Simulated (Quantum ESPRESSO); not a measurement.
# HgSe under changes of volume

One of the cells (24.506 Å³/atom); the others are scaled copies at fixed shape and fractional positions:

```
CELL_PARAMETERS angstrom
0.00000 2.90461 2.90461
2.90461 0.00000 2.90461
2.90461 2.90461 0.00000
ATOMIC_POSITIONS crystal
Hg 0.00000 0.00000 0.00000
Se 0.50000 0.50000 0.50000
```

Measurements of this composition are mostly on another form, of space group No. 216.

```yaml
Program: Quantum ESPRESSO 7.5
Functional: PBE
Potentials_or_basis: SSSP 1.3 efficiency PBE
Cutoff: 816 eV
Density_cutoff: 5987 eV
k_mesh: 8 × 8 × 8
Occupations: fermi-dirac, width 0.05 eV
Spin: no spin polarisation
```

```tsv
volume (Å³/atom)	energy over the lowest point (meV/atom)	pressure (GPa)
23.035	11.90	3.4
23.525	3.79	1.9
24.015	0.00	0.5
24.506	0.02	-0.6
24.996	3.38	-1.7
25.486	9.69	-2.6
25.976	?	?
```

**Question.** What does the run at 25.976 Å³/atom give?

**Answer.** Energy over the lowest point 18.61 meV/atom; pressure -3.3 GPa.

Worked out: A Birch-Murnaghan fit of order 3 (a polynomial in V^(-2/3)) to the other rows has its minimum at 24.26 Å³/atom with B0 = V·E''(V) = 58 GPa and B' = 5.3. It gives 18.58 meV/atom at 25.976 Å³/atom, against the run's 18.61, and -dE/dV = -3.3 GPa, against -3.3.

Energies are extrapolated to zero smearing.

Run times: 7 timed runs behind this (PBE single point; inputs of 2 atoms) took 16 to 20 s of wall time each (median 19 s), on 2 MPI ranks of Intel Xeon Platinum 8488C (Sapphire Rapids). Launch command: `OMP_NUM_THREADS=1 mpirun -n 2 pw.x -nk 2 -in pw.in > pw.out`. The hosts were shared with other jobs, which can slow a run.
